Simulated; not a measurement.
YSb:

```xyz
2
Lattice="0.0000 3.0950 3.0950 3.0950 0.0000 3.0950 3.0950 3.0950 0.0000" Properties=species:S:1:pos:R:3 pbc="T T T"
Sb    0.0000    0.0000    0.0000
Y     3.0950    3.0950    3.0950
```

| Property | Result |
| --- | --- |
| Program | unnamed code |
| Task | relaxation of cell and atoms |
| Functional | revPBE |
| Potentials or basis | built-in PAW |
| Cutoff | 420 eV (not typed: the program's choice for these potentials) |
| k mesh | 8 × 8 × 8 |
| Occupations | fermi-dirac, width 0.05 eV |
| Spin | no spin polarisation |

At the start: volume 29.65 Å³/atom.

Q: Where does the relaxation end?

A: It ends after 4 steps and the volume is 30.50 Å³/atom (+2.9 %); space group Fm-3m (No. 225, to 0.05 Å).

Step by step:
```
step  energy change (eV)  largest force (eV/Å)  volume (Å³)
   1              0.0000                0.0000        59.29
   2             -0.0039                0.0000        62.17
   3             -0.0082                0.0000        61.00
   4             -0.0084                0.0000        61.00
```

Final structure:
```cif
data_structure
_symmetry_space_group_name_H-M 'P 1'
_symmetry_Int_Tables_number 1
_cell_length_a 4.4186
_cell_length_b 4.4186
_cell_length_c 4.4186
_cell_angle_alpha 60.000
_cell_angle_beta 60.000
_cell_angle_gamma 60.000
_cell_volume 61.00
loop_
_atom_site_label
_atom_site_type_symbol
_atom_site_fract_x
_atom_site_fract_y
_atom_site_fract_z
_atom_site_occupancy
Sb1 Sb 0.00000 0.00000 0.00000 1
Y1 Y 0.50000 0.50000 0.50000 1
```

Caveat: the plane-wave basis is chosen anew once the cell has moved, so the energies of steps on either side of that aren't comparable; the PAW data sets come from PBE, with cores solved anew for the run's functional, which leaves a small shift of forces and pressure.

Timing: the revPBE cell relaxation behind this (2 atoms in its input) took 3.3 s of wall time on 2 threads of Arm Neoverse V2, with a peak memory of 0.34 GiB. Command: `dft run input.yaml --threads 2 --pin off --max-ram 5632MiB --backend cpu --events-out ev --progress --plain --runs-dir out`. The host was shared with other jobs. The program was a development build.
